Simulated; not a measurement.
Gd2SO2: convergence with ecutrho ratio

Input of the first run (ecutrho ratio 4); the others differ in this setting and in those tied to it:

Contents of input.yaml:

```yaml
crystal:
  lattice:
    - [3.851, 0.0, 0.0]
    - [-1.9255, 3.33506383, 0.0]
    - [0.0, 0.0, 6.664]
  atoms:
    - { symbol: Gd, position: [0.3333333333, 0.6666666667, 0.732], spin: 7.0 }
    - { symbol: Gd, position: [0.6666666667, 0.3333333333, 0.268], spin: 7.0 }
    - { symbol: S, position: [0.0, 0.0, 0.0] }
    - { symbol: O, position: [0.6666666667, 0.3333333333, 0.628] }
    - { symbol: O, position: [0.3333333333, 0.6666666667, 0.372] }
hamiltonian:
  xc: pbe
  pseudopotentials: { kind: paw }
magnetization:
  spin_polarized: true
kpoints:
  mp_grid: { grid: [7, 7, 4] }
scf:
  occupations: { method: cold, width: 0.1 }
output:
  forces: true
  stress: true
  eigenvalues: true
basis:
  ecutrho_ratio: 4
```

Potentials or basis: built-in PAW.

Run with:

```bash
$ dft run input.yaml --threads 2 --pin off --max-ram 5632MiB --backend cpu --events-out ev --progress --plain --runs-dir out
```

Hardware: 2 threads of Arm Neoverse V1 (shared host).

```
ecutrho ratio  energy less the tightest run, at zero smearing (meV/atom)  SCF cycles  CPU time (s)  peak memory (GiB)
            4                                                       0.00          12            18               0.48
            5                                                       0.00          12            18               0.49
            6                                                       0.00          12            18               0.51
            8                                                       0.00          12            18               0.56
           10                                                       0.00          12            19               0.62
           12                                                       0.00          12            19               0.65
```

Against the tightest run, the energy stays within 1 meV/atom from 4 on. The tightest run that finished is the yardstick and may itself not be fully converged.

Caveat, for the tightest run too: odd divisions of the mesh miss points on the zone boundary, where band edges often lie, so the gap on the mesh can be too wide; spin-orbit coupling is left out, which moves the levels of the heavy elements; without U or exact exchange the f levels are misplaced, which can shift volumes; forces of over 1 eV/Å show positions far from the minimum, so gaps and moduli don't describe the material at rest. The state reached can hang on the start; a lower one may exist.
